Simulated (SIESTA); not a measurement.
Runs of SIESTA 5.4.2 on CuO. The typed cell holds 6 atoms: a = 4.161 Å, b = 4.161 Å, c = 3.888 Å, α = 90.00°, β = 90.00°, γ = 90.00°. The cell comes from a database or a generator and needn't be the stable form of this composition.

```tsv
level	gap on the mesh (eV)	pressure (GPa)	largest force (eV/Å)
vdW-DF-cx	none	(c)	10.50
optB88-vdW	none	18.0	10.75
VV10	none	(b)	11.07
vdW-DF2	none	30.0	11.39
vdW-DF-C09	none	12.5	(a)
```

Alike in all rows: task single point; potentials or basis PseudoDojo 0.4 standard (PBE files), DZP (energy shift 0.003 Ry; two zetas on semicore shells); no spin polarisation; cell as given; k mesh 7 × 7 × 7; smearing fermi-dirac 0.05 eV; grid cutoff 800 Ry; energy shift 0.003 Ry.

Problem. Estimate the missing entries.

Solution. (a) 10.46; (b) 21.0; (c) 13.7.

Caveats: short orbitals over semicore shells can move pressures by several GPa; the potentials were made for another functional, which shifts forces and pressure; the basis of atomic orbitals isn't converged, which shifts pressures, moduli and gaps; an odd number of electrons without spin polarisation forces a metal; a magnetic or distorted state may lie lower; the run has no spin polarisation; semilocal functionals often make such compounds metallic where correlation or magnetic order opens a gap, which also shifts bond lengths.

A gap of «none» marks a metal or a gap under the smearing width.

Wall time of the runs with 6 atoms in the input: VV10 single point, 2.5 min; optB88-vdW single point, 2.6 min; vdW-DF2 single point, 2.6 min; vdW-DF-C09 single point, 2.8 min; vdW-DF-cx single point, 2.8 min. They ran on one thread of Arm Neoverse V1. Each time covers all that its run computed. The hosts were shared, so the times are rough.
